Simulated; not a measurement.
Al under changes of volume

One of the cells (16.603 Å³/atom); the others are scaled copies at fixed shape and fractional positions:

```xyz
1
Lattice="0.0000 2.0248 2.0248 2.0248 0.0000 2.0248 2.0248 2.0248 0.0000" Properties=species:S:1:pos:R:3 pbc="T T T"
Al    0.0000    0.0000    0.0000
```

| Quantity | Value |
| --- | --- |
| Program | unnamed code |
| Functional | r2SCAN |
| Potentials or basis | all-electron LAPW, scalar-relativistic |
| Cutoff | 130 eV (chosen from the basis error) |
| Basis error allowed | 0.001 eV/atom |
| k mesh | 11 × 11 × 11 |
| Occupations | fermi-dirac, width 0.05 eV |
| Spin | no spin polarisation |

```tsv
volume (Å³/atom)	energy over the lowest point (meV/atom)	pressure (GPa)
15.607	2.34	2.2
15.939	0.00	0.2
16.271	?	?
16.603	6.64	-3.2
16.935	14.89	-4.7
17.267	26.01	-6.0
17.599	39.66	-7.1
```

**Question.** What does the run at 16.271 Å³/atom give?

**Answer.** Energy over the lowest point 1.55 meV/atom; pressure -1.6 GPa.

Worked out: A Birch-Murnaghan fit of order 3 (a polynomial in V^(-2/3)) to the other rows has its minimum at 15.97 Å³/atom with B0 = V·E''(V) = 90 GPa and B' = 4.1. It gives 1.56 meV/atom at 16.271 Å³/atom, against the run's 1.55, and -dE/dV = -1.6 GPa, against -1.6.

Energies are extrapolated to zero smearing.

Run times: 7 timed runs behind this (r2SCAN single point) took 2.1 to 2.3 s of wall time each (median 2.2 s), on one thread of Arm Neoverse V1. Launch command: `dft run input.yaml --threads 1 --pin off --max-ram 3072MiB --backend cpu --events-out ev --progress --plain --runs-dir out`. The hosts were shared, and the program was a development build.
